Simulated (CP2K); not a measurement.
GeSe:

```xyz
8
Lattice="10.7900 0.0000 0.0000 0.0000 3.8200 0.0000 0.0000 0.0000 4.3800" Properties=species:S:1:pos:R:3 pbc="T T T"
Se    1.5969    0.9550    2.2031
Se    6.9919    0.9550    4.3669
Se    3.7981    2.8650    0.0131
Se    9.1931    2.8650    2.1769
Ge    9.4844    0.9550    0.4643
Ge    4.0894    0.9550    1.7257
Ge    6.7006    2.8650    2.6543
Ge    1.3056    2.8650    3.9157
```

Base run:

| Property | Result |
| --- | --- |
| Program | CP2K 2026.2 |
| Functional | HLE16 |
| Potentials or basis | POTENTIAL_UZH Se GTH-PBE-q6, Ge GTH-PBE-q4; DZVP-MOLOPT-PBE-GTH basis |
| Density cutoff | 9184 eV |
| k mesh | 2 × 5 × 5 |
| Occupations | fermi-dirac, width 0.05 eV |
| Spin | no spin polarisation |

Its results: band gap on the k mesh 1.11 eV, direct; pressure -6.1 GPa; largest force 1.115 eV/Å.

Question: After a change of settings the same cell gave: band gap on the k mesh 0.77 eV, direct; pressure 5.1 GPa; largest force 0.248 eV/Å. Which change was it?
A. functional from HLE16 to LDA
B. functional from HLE16 to SCAN
C. functional from HLE16 to RPBE
D. functional from HLE16 to BLYP

Answer: C.

Caveats: the potentials were made for another functional, which shifts forces and pressure; an odd mesh through Γ misses points on the zone boundary, where band edges often lie; the basis of atomic orbitals isn't converged, which shifts pressures, moduli and gaps; the potentials were made for a functional far from this one (some runs).

Runs at the PBE level aren't shown here.

Time and hardware: 6 timed runs behind this (inputs of 8 atoms) needed 20 to 67 s of wall time each (median 24 s), on one thread of Arm Neoverse V2. Launch command: `OMP_NUM_THREADS=1 cp2k.psmp -i gese_charges.inp -o gese_charges.out`. The hosts were shared with other jobs, which can slow a run.
